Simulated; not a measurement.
SrLaAlO4 (I4mm) from a database structure at its r2SCAN geometry, run in a PAW code at 4 levels of theory. No magnetic order and no zero-point or thermal motion.

The PBE+SOC input:
```yaml
crystal:
  lattice:
    - [-1.8829484799, 1.8829484799, 6.2552391735]
    - [1.8829484799, -1.8829484799, 6.2552391735]
    - [1.8829484799, 1.8829484799, -6.2552391735]
  atoms:
    - { symbol: Sr, position: [0.6420736189, 0.6420736189, 0.0] }
    - { symbol: La, position: [0.3583247984, 0.3583247984, 0.0] }
    - { symbol: Al, position: [0.0056102172, 0.0056102172, 0.0] }
    - { symbol: O, position: [0.839317601, 0.839317601, 0.0] }
    - { symbol: O, position: [0.1626106142, 0.1626106142, 0.0] }
    - { symbol: O, position: [0.9960320752, 0.4960320752, 0.5] }
    - { symbol: O, position: [0.4960320752, 0.9960320752, 0.5] }
kpoints:
  mp_grid: { grid: [10, 10, 10] }
  band_path:
    path:
      - [0.0, 0.0, 0.0]
      - [0.0, 0.0, 0.5]
      - [0.25, 0.25, 0.25]
      - [0.0, 0.5, 0.0]
      - [0.5, 0.5, -0.5]
      - [0.2726531731, 0.7273468269, -0.2726531731]
      - [-0.2726531731, 0.2726531731, 0.2726531731]
      - [-0.0453063462, 0.0453063462, 0.5]
      - [0.5, 0.5, -0.0453063462]
      - [-0.125, 0.119792, 0.125]
    npoints: 1
hamiltonian:
  xc: pbe
scf:
  occupations: { method: fixed }
  n_extra_bands: 10
magnetization:
  noncollinear: true
  spin_orbit: true
output:
  forces: true
  stress: true
  eigenvalues: true
```

Main results, then, where recorded, the levels near the gap in eV from the Fermi energy (columns number the bands from 0), one row a point of the path (Γ, X, P, N, M, S, S₀, R, G, (-1/8, 0.120, 1/8)):
```
Crystal: 7 atoms, lattice volume = 88.712 Å³
Symmetry: 8 space group operations + 8 with time reversal
Magnetic group: BNS 107.228 (UNI 888)
```
```
Basis set: ecut = 420 eV, 1737 PW (Γ), FFT grids on a1+a3, a2+a3, a3
Bands: 58, of which v1, the nominal top of the filled ones, is band 48 counted from 1 (47 counted from 0)
k-points: 102 of 1000 (time reversal used)
Free energy (F): -12619.494099 eV
Fermi energy:    9.995870 eV
--- Forces (eV/Å), atoms counted from 1 ---
  atom   1  Sr      0.00000      0.00000      0.08031
  atom   2  La      0.00000      0.00000    -0.04962
  atom   3  Al      0.00000      0.00000    -0.03009
  atom   4  O       0.00000      0.00000    -0.11846
  atom   5  O       0.00000      0.00000      0.18716
  atom   6  O       0.00000      0.00000    -0.03465
  atom   7  O       0.00000      0.00000    -0.03465
--- Stress (GPa, compression-positive) ---
        3.303175       0.000000       0.000000
        0.000000       3.303175       0.000000
        0.000000       0.000000       2.884577
  P = ⅓ Tr σ = 3.1636 GPa (31.636 kbar)
```
```tsv
band_42	band_43	band_44	band_45	band_46	band_47	band_48	band_49	band_50	band_51	band_52	band_53
-0.328	-0.328	-0.251	-0.251	-0.184	-0.184	3.564	3.564	4.679	4.679	4.778	4.778
-0.692	-0.692	-0.257	-0.257	-0.033	-0.033	4.436	4.436	4.578	4.578	4.699	4.699
-0.486	-0.486	-0.466	-0.466	-0.033	-0.033	4.516	4.516	4.602	4.602	4.674	4.674
-1.095	-1.095	-0.584	-0.584	-0.344	-0.344	4.514	4.514	4.659	4.659	4.726	4.726
-0.765	-0.765	-0.256	-0.256	-0.157	-0.157	3.082	3.082	4.612	4.612	4.756	4.756
-1.003	-1.000	-0.656	-0.648	-0.348	-0.326	4.474	4.497	4.644	4.665	4.725	4.729
-1.003	-1.000	-0.656	-0.648	-0.348	-0.326	4.474	4.497	4.644	4.665	4.725	4.729
-0.761	-0.760	-0.261	-0.260	-0.073	-0.072	4.447	4.449	4.581	4.582	4.687	4.707
-0.761	-0.760	-0.261	-0.260	-0.073	-0.072	4.447	4.449	4.581	4.582	4.687	4.707
-1.032	-1.027	-0.710	-0.708	-0.036	0.014	3.899	3.916	4.685	4.728	4.751	4.778
```

The PBE+SOC gap is indirect, 3.07 eV (k = (-1/8, 0.120, 1/8) to M), below the direct gap of 3.24 eV at M.

HSE06. Against the first input these blocks differ (the band path and keys that only write files left aside):
```yaml
kpoints:
  mp_grid: { grid: [6, 6, 6] }
hamiltonian:
  xc: hse06
scf:
  occupations: { method: fixed }
  n_extra_bands: 5
```
(magnetization left out)

```
Basis set: ecut = 420 eV, 1737 PW (Γ), FFT grids on a1+a3, a2+a3, a3
Bands: 29, of which v1, the nominal top of the filled ones, is band 24 counted from 1 (23 counted from 0)
k-points: 30 of 216 (time reversal used)
Exchange kernel: α = 0.2500, screened, ω = 0.2079 Å⁻¹, Wigner–Seitz truncation, v(0) = 1046.6884 eV·Å³, q-mesh 6×6×6
hybrid outer 1: dexx = +2.957e-2 eV, tail = 6.69e-5 eV
hybrid outer 2: dexx = +1.164e-6 eV, tail = 1.32e-8 eV, Δε = 2.43e-3 eV, ΔF = 7.95e-3 eV/Å
hybrid outer 3: dexx = +2.489e-10 eV, tail = 2.33e-10 eV, Δε = 2.37e-5 eV, ΔF = 4.49e-5 eV/Å
Free energy (F): -12620.639179 eV
Fermi energy:    8.888964 eV
--- Forces (eV/Å), atoms counted from 1 ---
  atom   1  Sr      0.00000      0.00000    -0.05616
  atom   2  La      0.00000      0.00000      0.16942
  atom   3  Al      0.00000      0.00000      0.02188
  atom   4  O       0.00000      0.00000    -0.01755
  atom   5  O       0.00000      0.00000      0.08016
  atom   6  O       0.00000      0.00000    -0.09885
  atom   7  O       0.00000      0.00000    -0.09885
--- Stress (GPa, compression-positive) ---
       -1.101047       0.000000       0.000000
        0.000000      -1.101047       0.000000
        0.000000       0.000000      -1.400716
  P = ⅓ Tr σ = -1.2009 GPa (-12.009 kbar)
```
```tsv
band_21	band_22	band_23	band_24	band_25	band_26
-0.257	-0.257	-0.161	5.205	6.544	7.195
-0.715	-0.220	0.000	6.262	7.041	7.687
-0.456	-0.456	0.000	6.633	6.633	7.690
-1.121	-0.588	-0.326	7.180	7.263	7.667
-0.802	-0.184	-0.184	4.587	6.810	7.112
-1.026	-0.671	-0.315	6.946	7.457	7.643
-1.026	-0.671	-0.315	6.946	7.457	7.643
-0.785	-0.223	-0.042	6.307	7.018	7.678
-0.785	-0.223	-0.042	6.307	7.018	7.678
-1.056	-0.710	0.030	5.721	7.534	7.605
```

HSE06 gives an indirect gap of 4.56 eV, from k = (-1/8, 0.120, 1/8) to M; the least direct gap is 4.77 eV at M. The mean pressure at these positions is -1.2 GPa, compression counted positive. (The program warns that its thresholds are loose for a hybrid's stress.)

DDH-PBE0. Against the first input these blocks differ (the band path and keys that only write files left aside):
```yaml
crystal:
  host: atoms
kpoints:
  mp_grid: { grid: [6, 6, 6] }
hamiltonian:
  xc:
    exchange: pbe
    correlation: pbe
    exx: { coeff: inverse_dielectric }
scf:
  occupations: { method: fixed }
  n_extra_bands: 5
```
(magnetization left out)

```
ε∞ on k-mesh 4×4×4 of a primitive cell: xx 4.2947, yy 4.2947, zz 4.3673; 3/Tr ε∞, of that cell with its empty space = 0.23153872982833654
Basis set: ecut = 420 eV, 1737 PW (Γ), FFT grids on a1+a3, a2+a3, a3
Bands: 29, of which v1, the nominal top of the filled ones, is band 24 counted from 1 (23 counted from 0)
k-points: 30 of 216 (time reversal used)
Exchange kernel: α = 0.2315, full range, Wigner–Seitz truncation, v(0) = 23887.6437 eV·Å³, q-mesh 6×6×6
hybrid outer 1: dexx = +3.289e-2 eV, tail = 5.49e-5 eV
hybrid outer 2: dexx = +1.085e-6 eV, tail = 1.52e-8 eV, Δε = 1.22e-3 eV, ΔF = 8.10e-3 eV/Å
Free energy (F): -12619.421566 eV
Fermi energy:    8.612084 eV
--- Forces (eV/Å), atoms counted from 1 ---
  atom   1  Sr      0.00000      0.00000    -0.04771
  atom   2  La      0.00000      0.00000      0.14292
  atom   3  Al      0.00000      0.00000      0.02685
  atom   4  O       0.00000      0.00000    -0.03143
  atom   5  O       0.00000      0.00000      0.08768
  atom   6  O       0.00000      0.00000    -0.08910
  atom   7  O       0.00000      0.00000    -0.08910
--- Stress (GPa, compression-positive) ---
       -0.755861       0.000000       0.000000
        0.000000      -0.755861       0.000000
        0.000000       0.000000      -1.004622
  P = ⅓ Tr σ = -0.8388 GPa (-8.388 kbar)
```
```tsv
band_21	band_22	band_23	band_24	band_25	band_26
-0.257	-0.257	-0.165	5.785	7.103	7.762
-0.718	-0.221	0.000	6.835	7.605	8.199
-0.460	-0.460	0.000	7.205	7.205	8.202
-1.129	-0.591	-0.331	7.733	7.811	8.200
-0.803	-0.186	-0.186	5.160	7.388	7.658
-1.029	-0.675	-0.319	7.503	7.990	8.191
-1.029	-0.675	-0.319	7.503	7.990	8.191
-0.788	-0.225	-0.043	6.880	7.584	8.190
-0.788	-0.225	-0.043	6.880	7.584	8.190
-1.061	-0.715	0.026	6.294	8.083	8.170
```

The DDH-PBE0 gap is indirect, 5.13 eV (k = (-1/8, 0.120, 1/8) to M), below the direct gap of 5.35 eV at M. The mean pressure at these positions is -0.8 GPa, compression counted positive. (The program warns that its thresholds are loose for a hybrid's stress.)

PBE0. Against the first input these blocks differ (the band path and keys that only write files left aside):
```yaml
kpoints:
  mp_grid: { grid: [6, 6, 6] }
hamiltonian:
  xc: pbe0
scf:
  occupations: { method: fixed }
  n_extra_bands: 5
```
(magnetization left out)

```
Basis set: ecut = 420 eV, 1737 PW (Γ), FFT grids on a1+a3, a2+a3, a3
Bands: 29, of which v1, the nominal top of the filled ones, is band 24 counted from 1 (23 counted from 0)
k-points: 30 of 216 (time reversal used)
Exchange kernel: α = 0.2500, full range, Wigner–Seitz truncation, v(0) = 23887.6437 eV·Å³, q-mesh 6×6×6
hybrid outer 1: dexx = +4.075e-2 eV, tail = 7.47e-5 eV
hybrid outer 2: dexx = +1.602e-6 eV, tail = 2.38e-8 eV, Δε = 1.49e-3 eV, ΔF = 9.07e-3 eV/Å
Free energy (F): -12619.906348 eV
Fermi energy:    8.500232 eV
--- Forces (eV/Å), atoms counted from 1 ---
  atom   1  Sr      0.00000      0.00000    -0.05750
  atom   2  La      0.00000      0.00000      0.15684
  atom   3  Al      0.00000      0.00000      0.03106
  atom   4  O       0.00000      0.00000    -0.02427
  atom   5  O       0.00000      0.00000      0.07896
  atom   6  O       0.00000      0.00000    -0.09247
  atom   7  O       0.00000      0.00000    -0.09247
--- Stress (GPa, compression-positive) ---
       -1.067872       0.000000       0.000000
        0.000000      -1.067872       0.000000
        0.000000       0.000000      -1.302152
  P = ⅓ Tr σ = -1.1460 GPa (-11.460 kbar)
```
```tsv
band_21	band_22	band_23	band_24	band_25	band_26
-0.257	-0.257	-0.164	5.957	7.273	7.953
-0.721	-0.221	0.000	7.015	7.812	8.490
-0.461	-0.461	0.000	7.393	7.393	8.492
-1.134	-0.594	-0.331	7.953	8.039	8.460
-0.806	-0.186	-0.186	5.326	7.566	7.868
-1.033	-0.679	-0.320	7.714	8.242	8.427
-1.033	-0.679	-0.320	7.714	8.242	8.427
-0.792	-0.224	-0.043	7.060	7.787	8.480
-0.792	-0.224	-0.043	7.060	7.787	8.480
-1.066	-0.717	0.027	6.475	8.310	8.371
```

PBE0 gives an indirect gap of 5.30 eV, from k = (-1/8, 0.120, 1/8) to M; the least direct gap is 5.51 eV at M. With the atoms held, the mean pressure is -1.1 GPa (compression positive). (The program warns that its thresholds are loose for a hybrid's stress.)

The hybrids run on coarser meshes, which limits their stresses and small splittings of levels.

Totals of different functionals, or with and without spin-orbit coupling, can't be compared.

Only the levels marked +SOC include spin-orbit coupling.

Time and hardware: 8 timed runs behind this (inputs of 7 atoms) needed 16 s to 8.2 min of wall time each (median 2 min), on 2 threads of AMD EPYC 7R13 (Zen 3), plus one NVIDIA H100 GPU for 4 of the runs. For example: PBE band structure, 16 s on 2 threads; PBE relaxation, 44 s on 2 threads; r2SCAN relaxation, 1.7 min on 2 threads; PBE0 single point, 2.4 min on one NVIDIA H100 GPU, with 2 threads; HSE06 single point, 2.5 min on one NVIDIA H100 GPU, with 2 threads. The times give a sense of scale, and aren't a controlled comparison. The machines were shared, so the times are rough. The program was a development build.
